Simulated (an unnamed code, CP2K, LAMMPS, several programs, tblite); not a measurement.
Energy against volume for TlBr (Fm-3m) from a database structure, at fixed shape and fractional coordinates, computed by several methods (PBE and r2SCAN, where shown, with plane waves in the unnamed code); the cell shown is that of r2SCAN+rVV10. The symmetry is Fm-3m (No. 225, cubic); a = 6.603 Å in the conventional setting, 35.99 Å³ an atom. Tl is surrounded by 6 Br at 3.30 Å; Br is surrounded by 6 Tl at 3.30 Å. No spin polarisation and no zero-point or thermal motion. Energies count from each curve's lowest point; fits are third-order Birch-Murnaghan.

```yaml
crystal:
  lattice:
    - [0.00000, 3.30169, 3.30169]
    - [3.30169, 0.00000, 3.30169]
    - [3.30169, 3.30169, 0.00000]
  atoms:
    - { symbol: Tl, position: [0.00000, 0.00000, 0.00000] }
    - { symbol: Br, position: [0.50000, 0.50000, 0.50000] }
```

GFN1-xTB (tblite), on the shape of the cell shown, as a cluster of 64 atoms at the zone centre:
```tsv
V (Å³/atom)	E (meV/atom)
31.673	56.85
33.833	5.57
35.992	0.00
38.152	17.83
40.311	62.39
```
The points scatter about the fit by more than 0.3 meV an atom, so no fit is quoted.

light PBE (260 eV and a coarse mesh), on the shape of the cell shown:
```tsv
V (Å³/atom)	E (meV/atom)
33.113	55.11
34.553	37.06
35.992	15.21
37.432	3.25
38.872	0.00
40.311	1.22
```
The points scatter about the fit by more than 0.3 meV an atom, since at so low a cutoff the number of plane waves jumps with the volume, so no fit is quoted.

GFN2-xTB (tblite), on the shape of the cell shown, as a cluster of 64 atoms at the zone centre:
```csv
V (Å³/atom),E (meV/atom)
31.673,8.05
33.833,0.00
35.992,25.41
38.152,91.05
40.311,173.07
```
The points scatter about the fit by more than 0.3 meV an atom, so no fit is quoted.

TlBr_msw.poly (LAMMPS), on the shape of its own relaxed cell:
```tsv
V (Å³/atom)	E (meV/atom)
27.961	6.44
28.853	1.53
29.745	0.00
30.638	1.40
31.530	5.34
```
V₀ = 29.75 Å³ an atom and B₀ = 18 GPa.

Q: PBE/DZVP (CP2K), on the shape of the cell shown, gives

| V (Å³/atom) | E (meV/atom) |
| --- | --- |
| 31.673 | 122.91 |
| 33.833 | 56.96 |
| 35.992 | 19.40 |
| 38.152 | 2.30 |
| 40.311 | 0.00 |

What equilibrium volume and bulk modulus follow?

A: V₀ = 39.61 Å³ an atom and B₀ = 16 GPa. The lowest point lies at an end of the range, so the fit is barely bracketed.

Wall times, where recorded: PBE single point in the unnamed code (6 runs, 2 atoms), 0.34 to 0.47 s each on 2 threads. They ran on Arm Neoverse V1. Each time covers all that its run computed. The hosts were shared with other jobs. The unnamed code was a development build.
